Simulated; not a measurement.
Space group Fd-3m:1 (No. 227). a = 7.283 Å, b = 7.283 Å, c = 7.283 Å, α = 90.00°, β = 90.00°, γ = 90.00°
```csv
atom,site,symmetry,x,y,z
Hf,8a,-43m,0.5000,0.0000,0.5000
Zn,16d,.-3m,0.1250,0.6250,0.1250
```

Equation of state of this HfZn2 structure (not necessarily the ground state), with shape and atoms relaxed at each volume where symmetry leaves them free. It has no gap at any of these volumes. All numbers below come from DFT r2SCAN, scalar-relativistic, plane waves, PAW.

Settings: cutoff 500 eV, Γ-centred mesh 8×8×8 on the computed 6-atom cell, Gaussian smearing of 0.10 eV; no spin polarisation.

```
V (Å³/atom) E − E(largest V) (meV/atom) P (GPa)
     15.131                         4.75     8.60
     15.614                       -14.08     3.95
     16.097                       -19.94    -0.02
     16.580                       -14.71    -3.41
     17.063                         0.00    -6.31
```

Task: Fit a third-order Birch–Murnaghan equation to E(V).

Result: V0 = 16.10 Å³/atom, B0 = 122 GPa, B0' = 4.2.

Spin-orbit coupling is left out, which matters for the bands of heavy elements.

Cost: 5 runs of about 2.1 core-minutes in all, on Intel Xeon Platinum 8488C (Sapphire Rapids) (shared hosts).